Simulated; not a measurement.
## Bi2Te3 (Tellurobismuthite): the effect of target pressure

Bi2Te3 (Tellurobismuthite):

```xyz
5
Lattice="2.1930 1.2661 10.1657 -2.1930 1.2661 10.1657 0.0000 -2.5323 10.1657" Properties=species:S:1:pos:R:3 pbc="T T T"
Bi    0.0000    0.0000   18.2982
Bi    0.0000    0.0000   12.1988
Te    0.0000    0.0000   24.1079
Te    0.0000    0.0000    6.3891
Te    0.0000    0.0000    0.0000
```

Alike in all runs:

* Program: an electronic-structure code
* Task: relaxation of cell and atoms
* Functional: PBE
* Potentials or basis: built-in PAW
* Cutoff: 420 eV (not typed: the program's choice for these potentials)
* k mesh: 7 × 7 × 7
* Occupations: fermi-dirac, width 0.05 eV
* Spin: no spin polarisation

Each run relaxes the cell or the atoms first.

```tsv
target pressure	relaxed volume (Å³/atom)	gap on the mesh (eV)
0 GPa	36.50	0.50
2 GPa	33.86	0.27
5 GPa	31.86	0.24
10 GPa	29.66	0.24
20 GPa	?	?
30 GPa	22.44	none
```

Q: What does the run with target pressure 20 GPa give?

A: Relaxed volume 26.02 Å³/atom; gap on the mesh none.

Worked out: A parabola through the other rows of the relaxed volume, of slope -0.338 Å³/atom per GPa there, gives 24.75 Å³/atom, against the run's 26.02.

Caveats: the plane-wave basis is chosen anew once the cell has moved, so the energies of steps on either side of that aren't comparable; odd divisions of the mesh miss points on the zone boundary, where band edges often lie, so the gap on the mesh can be too wide (some runs); spin-orbit coupling is left out, which as a rule narrows the gap of such compounds by several tenths of an eV (some runs); the volume moved by over 15 % (some runs); spin-orbit coupling is left out, which moves the levels of the heavy elements (some runs).

A k mesh can miss the band edges.

A gap of «none» marks a metal or a gap under the smearing width.

Run times: 6 timed runs behind this (PBE cell relaxation; inputs of 5 atoms) took 42 s to 3.3 min of wall time each (median 77 s), on 2 threads of Arm Neoverse V2. Launch command: `dft run input.yaml --threads 2 --pin off --max-ram 5632MiB --backend cpu --events-out ev --progress --plain --runs-dir out`. The hosts were shared with other jobs. The program was a development build.
